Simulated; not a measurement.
Runs of the program on MnS. It takes space group F-43m (No. 216, cubic). The conventional cell has a = 4.947 Å, b = 4.947 Å, c = 4.947 Å, α = 90.00°, β = 90.00°, γ = 90.00°. Mn (site symmetry -43m) has 4 S at 2.14 Å as nearest neighbours. Around S (site symmetry -43m) lie 4 Mn at 2.14 Å. The cell is a database's computed one.

| task | level | potentials or basis | U | cell | cutoff (eV) | smearing | basis error allowed | pressure (GPa) | moment (μB) |
| --- | --- | --- | --- | --- | --- | --- | --- | --- | --- |
| band structure | PBEsol | all-electron LAPW, inner shells corrected to Dirac's equation | - | as given | 344 | fermi-dirac 0.05 eV | 0.001 eV/atom | -3.0 | 0.24 |
| relaxation of cell and atoms | PBEsol | all-electron LAPW, scalar-relativistic | - | relaxed | - | fermi-dirac 0.05 eV | 0.001 eV/atom | 0.0 | (a) |
| single point | PBEsol+D4+U | all-electron LAPW, scalar-relativistic | Mn d U = 4.5 eV | as given | 344 | fermi-dirac 0.1 eV | 0.001 eV/atom | 49.7 | 4.60 |
| band structure | PBEsol | all-electron LAPW, non-relativistic | - | as given | 344 | fermi-dirac 0.05 eV | 0.001 eV/atom | -2.0 | (b) |
| relaxation of cell and atoms | PBEsol | all-electron LAPW, scalar-relativistic | - | relaxed to 10 GPa | - | fermi-dirac 0.05 eV | 0.001 eV/atom | 10.0 | 0.11 |
| band structure | PBEsol | all-electron PAW datasets made for the crystal | - | as given | 340 | fermi-dirac 0.05 eV | - | -3.0 | 0.24 |
| band structure | PBEsol | all-electron LAPW, scalar-relativistic | - | as given | 344 | fermi-dirac 0.05 eV | 0.001 eV/atom | -3.0 | 0.24 |
| relaxation of cell and atoms | PBEsol | all-electron LAPW, scalar-relativistic | - | relaxed to 5 GPa | - | fermi-dirac 0.05 eV | 0.001 eV/atom | 5.0 | 0.17 |

Alike in all rows: spin collinear, ferromagnetic start; k mesh 9 × 9 × 9.

Q: Fill in the values left out.

A: (a) 0.22; (b) 0.20.

Caveats: the moment fell far below its start of 4 μB, so a state of higher moment may lie lower in energy (some runs); the starting moments weren't kept (some runs); the magnetic state may not be the lowest (some runs); the pressure on the cell as given is tens of GPa (some runs); U is the effective U less J, on atomic orbitals that reach past the spheres (some runs); a cell with one magnetic atom can't hold antiferromagnetic order, which such compounds often take (some runs).

The runs don't all hold the same shells in valence.

Runs at the PBE level aren't shown here.

Wall times with 2 atoms in the input: PBEsol+D4+U single point, 17 s on 2 threads of Arm Neoverse V2; PBEsol band structure (4 runs), 56 to 65 s each on 2 threads of Intel Xeon at 2.5 GHz (Skylake/Cascade Lake); PBEsol cell relaxation (3 runs), 1.7 to 2.5 min each on 2 threads of Intel Xeon at 2.5 GHz (Skylake/Cascade Lake). Launch command: `dft run input.yaml --threads 2 --pin off --max-ram 6144MiB --backend cpu --events-out ev --progress --plain --runs-dir out`. The times give a sense of scale, and aren't a controlled comparison. The hosts were shared, so the times are rough. The program was a development build.
